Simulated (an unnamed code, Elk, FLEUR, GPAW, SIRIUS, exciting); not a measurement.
## One calculation of AlRh, 6 ways

```
Rh Al
1.0
     2.97732    0.00000    0.00000
     0.00000    2.97732    0.00000
     0.00000    0.00000    2.97732
Rh Al
1 1
Direct
  0.50000 0.50000 0.50000
  0.00000 0.00000 0.00000
```

The cell comes from a database or a generator and needn't be the stable form of this composition.

Alike in all runs: task equation of state; functional PBEsol; k mesh 9 × 9 × 9; occupations fermi-dirac, width 0.05 eV; no spin polarisation; no spin-orbit coupling.

```tsv
program and potentials	plane-wave cutoff (eV)	notes	equilibrium volume (Å³/atom)	bulk modulus (GPa)
Elk, all-electron APW+lo, large basis	-	-	13.12	212.2
SIRIUS, PseudoDojo 0.4.1 PBEsol standard (scalar relativistic)	1202	-	13.13	213.1
GPAW, PAW data sets generated for this functional	600	-	13.24	208.6
unnamed code, all-electron LAPW, scalar-relativistic	-	-	13.12	212.2
exciting, all-electron LAPW+lo, shipped species files, valence relativity iora*	-	-	?	?
FLEUR, all-electron, FLAPW	-	-	13.12	212.2
```

Task: Estimate from the other rows what the run with exciting, all-electron LAPW+lo, shipped species files, valence relativity iora* gave.

Result: Equilibrium volume 13.13 Å³/atom; bulk modulus 213.2 GPa. The other rows, which needn't bracket it: equilibrium volume 13.12 to 13.24; bulk modulus 208.6 to 213.1.

Timing (inputs of 2 atoms): PBEsol equation of state in the unnamed code, 43 s on one thread. The hosts were shared with other jobs. The unnamed code was a development build.
